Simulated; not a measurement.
**Stress against strain in InSe**

```
CELL_PARAMETERS angstrom
5.86790 -2.05500 0.00000
5.86790 2.05500 0.00000
-1.59942 0.00000 4.32366
ATOMIC_POSITIONS crystal
In 0.88400 0.88400 0.00500
In 0.11600 0.11600 0.99500
Se 0.66000 0.66000 0.64200
Se 0.34000 0.34000 0.35800
```

Atoms are numbered in the order listed.

The geometry is COD entry 1540841, unchecked; take it as a test cell.

No spin–orbit coupling, which matters for the heavy atoms here.

Level of theory: DFT, PBE, all-electron LAPW, scalar-relativistic.

Settings: a Γ-centred 7×7×6 k mesh, Fermi–Dirac smearing of 0.02 eV, basis error target 0.5 meV/atom, no spin polarisation.

The strain is applied along the Cartesian axes of the cell as listed (γ is the engineering shear, twice εxy = εyz = εzx). Fractional coordinates are held (clamped ions).

σ is the change of stress from the unstrained cell, whose pressure is 2.94 GPa (positive in compression); in σ tension is positive, so slopes are stress–strain coefficients at that pressure.

Only quantities that a quadratic follows smoothly over the whole series are listed; rougher ones are left out.

```csv
γ,σxy (GPa),σyz (GPa)
-0.0300,-0.36,-0.62
-0.0200,-0.25,-0.41
-0.0100,-0.13,-0.20
0.0000,0.00,0.00
0.0100,0.14,0.20
0.0300,0.45,0.58
```

**Question.** Fit the series and read off the stiffness at zero strain.

**Answer.** Least-squares fits y = p0 + p1 x + p2 x² to the rows give σxy (GPa): p1 = 13.5, p2 = 50; σyz (GPa): p1 = 20, p2 = -24.

**Question.** One run, at γ = 0.0200, is withheld. Predict its row.

**Answer.** The fits give 0.29, 0.39; the run gave 0.29, 0.39.

Timing: 7 timed runs behind this (inputs of 4 atoms) took 1.7 to 4.2 min of wall time each (median 2.1 min), on one thread of Intel Xeon 6975P-C (Granite Rapids) or Intel Xeon Platinum 8488C (Sapphire Rapids). Launch command: `dft run input.yaml --threads 1 --pin off --max-ram 4096MiB --backend cpu --events-out ev --progress --plain --runs-dir out`. The hosts were shared with other jobs. The program was a development build.
